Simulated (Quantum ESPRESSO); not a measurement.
## BP in Quantum ESPRESSO: the effect of exact exchange

Crystal: BP.

```
P B
1.0
     0.00000    2.26900    2.26900
     2.26900    0.00000    2.26900
     2.26900    2.26900    0.00000
P B
1 1
Cartesian
  3.4035 3.4035 3.4035
  0.0000 0.0000 0.0000
```

Alike in all runs:

```yaml
Program: Quantum ESPRESSO 7.5
Task: single point
Functional: PBE0
Potentials_or_basis: SG15 PBE 1.2
Cutoff: 952 eV
Density_cutoff: 3810 eV
k_mesh: 4 × 4 × 4
Occupations: fixed
Spin: no spin polarisation
```

```csv
exact exchange,gap on the mesh (eV)
0.05,1.65
0.1,?
0.15,2.24
0.25,2.85
0.35,3.46
0.5,4.41
```

Task: What does the run with exact exchange 0.1 give?

Result: gap on the mesh 1.94 eV.

Worked out: A straight line through the other rows of the gap on the mesh, of slope 6.13 eV per unit of exact exchange, gives 1.94 eV, against the run's 1.94.

Caveats: all runs use coarse meshes.

A k mesh can miss the band edges.

Runs at the PBE level aren't shown here.

Timing: 6 timed runs behind this (PBE0 single point; inputs of 2 atoms) needed 14 to 32 s of wall time each (median 21 s), on 2 MPI ranks of Intel Xeon Platinum 8488C (Sapphire Rapids). The hosts were shared with other jobs.
